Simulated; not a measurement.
Set up this calculation, as the native input.

```
Task                : single point
Functional          : PBEsol
Potentials or basis : built-in PAW
Cutoff              : 420 eV (not typed: the program's choice for these potentials)
k mesh              : 9 × 9 × 2
Occupations         : fermi-dirac, width 0.05 eV
Spin                : no spin polarisation
```

The system is Nb2SnC.

```
Sn Nb C
1.0
     3.28321    0.00000    0.00000
    -1.64160    2.84334    0.00000
     0.00000    0.00000   13.76861
Sn Nb C
2 4 2
Direct
  0.65412 0.32049 0.24986
  0.31998 0.65756 0.74770
  0.67231 0.33926 0.91650
  0.68123 0.34549 0.58545
  0.34212 0.66827 0.41734
  0.34995 0.67488 0.08764
  0.98801 0.98070 0.49944
  0.99195 0.99694 0.99757
```

The cell comes from a database or a generator and needn't be the stable form of this composition.

The cell isn't the ideal one: atoms moved at random, drawn with an rms of 0.05 Å.

These files were run (other wordings do the same):

input.yaml

```yaml
crystal:
  lattice:
    - [3.2832070688, 0.0, 0.0]
    - [-1.6416035344, 2.8433407275, 0.0]
    - [0.0, 0.0, 13.76861158]
  atoms:
    - { symbol: Sn, position: [0.65412, 0.320491, 0.249862] }
    - { symbol: Sn, position: [0.319984, 0.657558, 0.747701] }
    - { symbol: Nb, position: [0.67231, 0.339264, 0.916499] }
    - { symbol: Nb, position: [0.681234, 0.345495, 0.58545] }
    - { symbol: Nb, position: [0.342121, 0.668271, 0.417339] }
    - { symbol: Nb, position: [0.349947, 0.674879, 0.087635] }
    - { symbol: C, position: [-0.011989, -0.019296, 0.499438] }
    - { symbol: C, position: [-0.008045, -0.003062, -0.002428] }
hamiltonian:
  xc: pbesol
  pseudopotentials: { kind: paw }
kpoints:
  mp_grid: { grid: [9, 9, 2] }
scf:
  occupations: { method: fermi_dirac, width: 0.05 }
output:
  forces: true
  stress: true
  eigenvalues: true
  write_density: true
  write_potential: true
  elf: true
  volumetric_format: npy
```

Potentials or basis: built-in PAW.

Command:

```console
$ dft run input.yaml --threads 4 --pin off --max-ram 11264MiB --backend cpu --events-out ev --progress --plain --runs-dir out
```

It gave:

The pressure is -7.0 GPa. The largest force is 1.610 eV/Å and the band gap on the k mesh is none (metal or under the smearing width).

Caveat: the PAW data sets come from PBE, with cores solved anew for the run's functional, which leaves a small shift of forces and pressure.

Run time: 14 s on 4 threads of Arm Neoverse V2, with other jobs on the host, peak memory 0.71 GiB.
